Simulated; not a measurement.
# Calculated ¹⁷O NMR of the central transition for YPO4

Cell: a structure deposited in the COD, its atoms then relaxed with PBE in this cell.

Space group I4_1/amd:1 (No. 141); a = 6.8620, c = 6.1740 Å.

| site | Wyckoff | site symmetry | x | y | z |
| --- | --- | --- | --- | --- | --- |
| Y | 4a | -4m2 | 0.0000 | 0.0000 | 0.0000 |
| P | 4b | -4m2 | 0.0000 | 0.0000 | 0.5000 |
| O | 16h | .m. | 0.0000 | 0.1760 | 0.3412 |

One atom of each set is listed; the run and its k-mesh use a cell of 12 atoms with edges of 5.75, 5.75, 5.75 Å.

Method: Kohn–Sham DFT, PBE, plane waves and PAW, scalar-relativistic, 420 eV cutoff, Γ-centred 5×5×5 k-points, Fermi–Dirac smearing 0.02 eV.

¹⁷O has I = 5/2 and Q = -25.58 mb (Pyykkö 2018); at 18.8 T its Larmor frequency is ν₀ = 108.6 MHz. Only the quadrupole interaction is simulated: positions count from each site's isotropic chemical shift, and J coupling is left out, as are shift anisotropy and dipolar coupling, which fast spinning averages.

Problem. What does the ¹⁷O spectrum (fast magic-angle spinning) show for each site?

Solution. 

| site | first shell | C_Q (MHz) | η | P_Q (MHz) | δ_QIS (ppm) | breadth (kHz) |
| --- | --- | --- | --- | --- | --- | --- |
| O | 1 P at 1.56 Å, 2 Y at 2.29–2.43 Å | -5.82 | 0.15 | 5.84 | -17.4 | 4.22 |

δ_QIS = −(ν_Q²/30ν₀²)[I(I+1) − 3/4](1 + η²/3) × 10⁶ ppm with ν_Q = 3|C_Q|/[2I(2I−1)]; it falls as 1/B₀² in ppm, and the breadth as 1/B₀ in kHz.

At O V_zz points along its shortest bond, to P (within 5°).

Without spin–orbit coupling (the program notes it for Y) the gradients can shift by some per cent, and by up to a factor of two, as the program warns. The database positions were far from equilibrium, so the relaxed structure may not be the compound's real one.

The relaxation (6 steps) took 36 s of wall time (36 s of CPU time) and 0.49 GiB at its peak, on 1 thread of Arm Neoverse V2 (aarch64; 8 cores open to the job, memory cap 2.5 GiB, no GPU), a shared host with a load of 0.2 a core.
